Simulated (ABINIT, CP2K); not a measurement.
## BiO: equilibrium volume by level of theory

The structure is trigonal, space group R3m (No. 160). Conventional cell: a = 4.000 Å, b = 4.000 Å, c = 9.367 Å, α = 90.00°, β = 90.00°, γ = 120.00°. Around Bi (site symmetry 3m) lie 4 O at 2.41 to 2.44 Å. O (site symmetry 3m) is surrounded by 4 Bi at 2.41 to 2.44 Å.

The cell comes from a database or a generator and needn't be the stable form of this composition.

| rung | level | program and potentials | cutoff (eV) | k mesh | smearing | core time | chip | equilibrium volume (Å³/atom) | notes |
| --- | --- | --- | --- | --- | --- | --- | --- | --- | --- |
| GGA | PBEsol | CP2K, POTENTIAL_UZH Bi GTH-PBE-q5, O GTH-PBE-q6; TZVP-MOLOPT-PBE-GTH basis | - | 6 × 6 × 6 | fermi-dirac 0.01 | - | Arm Neoverse V2 | 21.76 | atomic basis; potentials made for PBE; 5.5 valence electrons an atom on average |
| GGA | PBEsol | ABINIT, JTH PAW PBE v2.0 | 626 | 8 × 8 × 8 | fermi-dirac 0.05 | 6.7 min | Arm Neoverse V2 | 20.87 | potentials made for PBE; 10.5 valence electrons an atom on average |
| LDA | LDA | CP2K, GTH_POTENTIALS Bi GTH-PADE-q5, O GTH-PADE-q6; TZVP-MOLOPT-PBE-GTH basis | - | 6 × 6 × 6 | fermi-dirac 0.026 | - | AMD EPYC 7571 | 20.80 | atomic basis; 5.5 valence electrons an atom on average |
| GGA | PBE | ABINIT, PseudoDojo NC SR PBE v0.4.1 standard | 1143 | 6 × 6 × 6 | fermi-dirac 0.05 | 21 min | Arm Neoverse V2 | 21.89 | 10.5 valence electrons an atom on average |

Times are single runs on shared hosts, so they are rough; meshes, cutoffs and the tasks' sizes weigh on the time. Task: relaxation of cell and atoms. All rows: no spin polarisation. Smearing widths are in eV. For a metal such meshes aren't converged. Meshes differ between rows, which moves values too. Meshes are those of the run's cell of 2 atoms unless a note names another. Relaxations start from the cell shown or near it and stop with a little pressure left. Runs on faulty files, with rough fits or with known faults for this quantity aren't shown. No row holds spin-orbit coupling.

By rung: GGA 20.87 to 21.89; LDA in atomic bases 20.80; GGA in atomic bases 21.76 (Å³/atom).
